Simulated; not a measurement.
GdNi:

```
Gd Ni
1.0
     1.88900   -5.18250    0.00000
     1.88900    5.18250    0.00000
     0.00000    0.00000    4.22100
Gd Ni
2 2
Direct
  0.14000 0.86000 0.75000
  0.86000 0.14000 0.25000
  0.42800 0.57200 0.75000
  0.57200 0.42800 0.25000
```

* Program: an electronic-structure code
* Task: relaxation of cell and atoms
* Functional: PBEsol
* Dispersion: D3(BJ)
* Potentials or basis: built-in PAW
* Cutoff: 420 eV (not typed: the program's choice for these potentials)
* k mesh: 8 × 8 × 6
* Occupations: fermi-dirac, width 0.05 eV
* Spin: collinear spin, ferromagnetic start
* Starting moments: [7.0, 7.0, 1.0, 1.0] μB

At the start: volume 20.66 Å³/atom.

Question: Where does the relaxation end?

Answer: It ends after 7 steps and the volume is 18.48 Å³/atom (-10.6 %); space group Cmcm (No. 63, to 0.05 Å); moment 14.38 μB per cell.

The path:
```csv
step,energy change (eV),largest force (eV/Å),volume (Å³)
1,0.0000,0.2267,82.65
2,-0.2202,0.1457,71.82
3,-0.2385,0.1418,74.19
4,-0.2402,0.0744,74.25
5,-0.2419,0.0087,73.94
6,-0.2420,0.0055,73.91
7,-0.2399,0.0055,73.91
```

Final structure:
```xyz
4
Lattice="1.8042 -4.9562 0.0000 1.8042 4.9562 0.0000 0.0000 0.0000 4.1325" Properties=species:S:1:pos:R:3 pbc="T T T"
Gd    1.8042    3.5677    3.0994
Gd    1.8042   -3.5677    1.0331
Ni    1.8042    0.7373    3.0994
Ni    1.8042   -0.7373    1.0331
```

Caveat: the plane-wave basis is chosen anew once the cell has moved, so the energies of steps on either side of that aren't comparable; the volume moved by -11 % from the deposited cell, more than functionals usually miss; without U or exact exchange the f levels are misplaced, which can shift volumes; pairwise dispersion overbinds metals, which lowers pressure and volume; the PAW data sets come from PBE, with cores solved anew for the run's functional, which leaves a small shift of forces and pressure.

The PBEsol+D3(BJ) cell relaxation behind this (4 atoms in its input) took 63 s of wall time on 2 threads of AMD EPYC 9R45 (Zen 5), with a peak memory of 0.87 GiB. Command: `dft run input.yaml --threads 2 --pin off --max-ram 5632MiB --backend cpu --events-out ev --progress --plain --runs-dir out`. The host was shared with other jobs. The program was a development build.
